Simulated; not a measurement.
# AlPt₃: frozen-core PAW against all-electron methods

```
CELL_PARAMETERS angstrom
3.88993 0.00000 0.00000
0.00000 3.88993 0.00000
0.00000 0.00000 3.88993
ATOMIC_POSITIONS crystal
Al 0.00000 0.00000 0.00000
Pt 0.00000 0.50000 0.50000
Pt 0.50000 0.50000 0.00000
Pt 0.50000 0.00000 0.50000
```

Atoms are numbered in the order listed.

Structure from Materials Project entry mp-188 (possibly hypothetical), not relaxed further.

Spin polarisation is left out, and whether a magnetic state lies lower isn't shown here.

No spin–orbit coupling, which matters for the heavy atoms here.

All numbers are computed: DFT, r2SCAN, PAW with the program's default frozen-core files, scalar-relativistic; DFT, r2SCAN, all-electron PAW with datasets made for the crystal, scalar-relativistic; DFT, r2SCAN, all-electron LAPW, scalar-relativistic.

For PAW: a Γ-centred 9×9×9 k mesh, Fermi–Dirac smearing of 0.08 eV, cutoff 500 eV, no spin polarisation; the PAW files were made with PBE, and the program remakes their frozen cores for this functional. The crystal-made all-electron datasets (AE datasets) take a cutoff of 260 eV at this cell. LAPW targets a basis error of 1 meV/atom. The runs share mesh, smearing and spin set-up. Plane-wave (PAW) pressures include the program's estimate of the Pulay term.

Stress and pressure are positive in compression.

Spin–orbit coupling is left out, which moves gradients at and beside heavy atoms by some per cent and at worst by a factor of two.

In a metal, gradients converge slowly with the k mesh: the values move by tens of per cent from one mesh to another, at times in sign, so only the comparison on one mesh counts.

Levels count from the Fermi level.

```json
{"quantity": "pressure (GPa)", "PAW": "-0.05", "AE datasets": "0.10", "LAPW": "0.08"}
{"quantity": "highest filled level at X (eV)", "PAW": "-0.885", "AE datasets": "-0.885", "LAPW": "-0.885"}
{"quantity": "lowest empty level at X (eV)", "PAW": "0.668", "AE datasets": "0.670", "LAPW": "0.670"}
{"quantity": "highest filled level at R (eV)", "PAW": "-0.252", "AE datasets": "-0.261", "LAPW": "-0.262"}
{"quantity": "lowest empty level at R (eV)", "PAW": "0.149", "AE datasets": "0.150", "LAPW": "0.150"}
{"quantity": "field gradient Vzz at Pt2 (10²¹ V/m²)", "PAW": "-10.93", "AE datasets": "-11.47", "LAPW": "–"}
```

PAW's pressure differs from the LAPW value by -0.13 GPa.

Time and hardware: 3 timed runs behind this (inputs of 4 atoms) needed 39 s to 2.4 min of wall time each, on one thread (processor not recorded). The program was a development build.
